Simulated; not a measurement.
LiH (Fm-3m)

The calculation used DFT r2SCAN, scalar-relativistic, plane waves, PAW.

Plane waves to 500 eV, a k mesh through Γ of 10×10×10 on the computed 2-atom cell and Gaussian smearing (0.02 eV); no spin polarisation.

The structure is relaxed at this level of theory with its symmetry kept.

```cif
data_structure
_symmetry_space_group_name_H-M 'Fm-3m'
_symmetry_Int_Tables_number 225
_cell_length_a 4.0047
_cell_length_b 4.0047
_cell_length_c 4.0047
_cell_angle_alpha 90.000
_cell_angle_beta 90.000
_cell_angle_gamma 90.000
_cell_volume 64.22
loop_
_atom_site_label
_atom_site_type_symbol
_atom_site_symmetry_multiplicity
_atom_site_Wyckoff_symbol
_atom_site_fract_x
_atom_site_fract_y
_atom_site_fract_z
_atom_site_occupancy
Li1 Li 4 a 0.00000 0.00000 0.00000 1
H1 H 4 b 0.50000 0.00000 0.00000 1
```

| Property | Result |
| --- | --- |
| Space group | Fm-3m (No. 225) |
| Volume per atom | 8.03 Å³ |
| Formation energy from the elements' standard states (uncorrected) | -0.469 eV/atom |
| Generalised Kohn–Sham band gap | 3.63 eV, direct at X |
| Löwdin character of the top 1 eV of the valence band | H 1s 94 % |
| Electron masses at the edge by Cartesian direction of the standard setting (m_e; degenerate bands sorted by energy; no spin-orbit coupling) | x: 0.13; y: 0.98; z: 0.98 |
| Hole masses at the edge by Cartesian direction of the standard setting (m_e; degenerate bands sorted by energy; no spin-orbit coupling) | x: 0.17; y: 4.2; z: 4.2 |
| Bulk modulus | 36 GPa |
| Its pressure derivative | 3.3 |
| Bader charges (e) | Li (1 in the cell) 0.87, H (1 in the cell) -0.87 |

Timing: 10 of the runs behind this took 1.2 to 30 s of wall time each (median 1.8 s), on one thread of Arm Neoverse V2 (where recorded). Of these: r2SCAN single point (5 runs), 1.2 to 9.2 s each; r2SCAN cell relaxation, 4.4 s. Each time covers all that its run computed. Some hosts were shared, and the program was a development build.
